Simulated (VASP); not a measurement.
Write the native input for VASP 6.6.1 that does the following.

* Task: relaxation of cell and atoms
* Functional: PBE
* Potentials or basis: VASP PAW PBE potentials, release 64 (Cu, O_h)
* Cutoff: 980 eV
* k mesh: 6 × 6 × 6
* Occupations: fermi-dirac, width 0.05 eV
* Spin: no spin polarisation
* Further INCAR settings: ALGO = Fast; EDIFF = 1e-06; IBRION = 2; EDIFFG = -0.01; NSW = 40; ISIF = 3

The structure of Cu2O (Cuprite) lies in POSCAR:

```
Cu2O
1.0
    4.2600000000      0.0000000000      0.0000000000
    0.0000000000      4.2600000000      0.0000000000
    0.0000000000      0.0000000000      4.2600000000
Cu O
4 2
Direct
    0.7500000000      0.2500000000      0.7500000000
    0.7500000000      0.7500000000      0.2500000000
    0.2500000000      0.7500000000      0.7500000000
    0.2500000000      0.2500000000      0.2500000000
    0.5000000000      0.5000000000      0.5000000000
    0.0000000000      0.0000000000      0.0000000000
```

The input as run:

INCAR

```
ALGO = Fast
EDIFF = 1E-6
EDIFFG = -0.01
ENCUT = 980
GGA = PE
IBRION = 2
ISIF = 3
ISMEAR = -1
LASPH = T
LCHARG = F
LREAL = F
LWAVE = F
NELM = 80
NSW = 40
PREC = Accurate
SIGMA = 0.05
```

KPOINTS

```
k-points
0
Gamma
  6 6 6
```

Potentials or basis: VASP PAW PBE potentials, release 64 (Cu, O_h).

Command:

```sh
$ cat potpaw_PBE.64/Cu/POTCAR potpaw_PBE.64/O_h/POTCAR > POTCAR
$ mpirun -np 1 vasp_std > vasp.out
```

It gave:

| Item | Value |
| --- | --- |
| Relaxed volume | 13.33 Å³/atom |
| Relaxed cell | a = 4.308 Å, b = 4.308 Å, c = 4.308 Å, α = 90.00°, β = 90.00°, γ = 90.00° |
| Space group after relaxing (to 0.05 Å) | Pn-3m (No. 224) |
| Energy gained by relaxing | 5.5 meV/atom |
| Ionic steps | 3 |
| Pressure after relaxing | 0.0 GPa |
| Band gap on the k mesh | 0.47 eV, direct |

Wall time 4.1 min on 1 thread of Intel(R) Xeon(R) Platinum 8559C (Emerald Rapids) (shared host), peak memory 0.4 GiB.
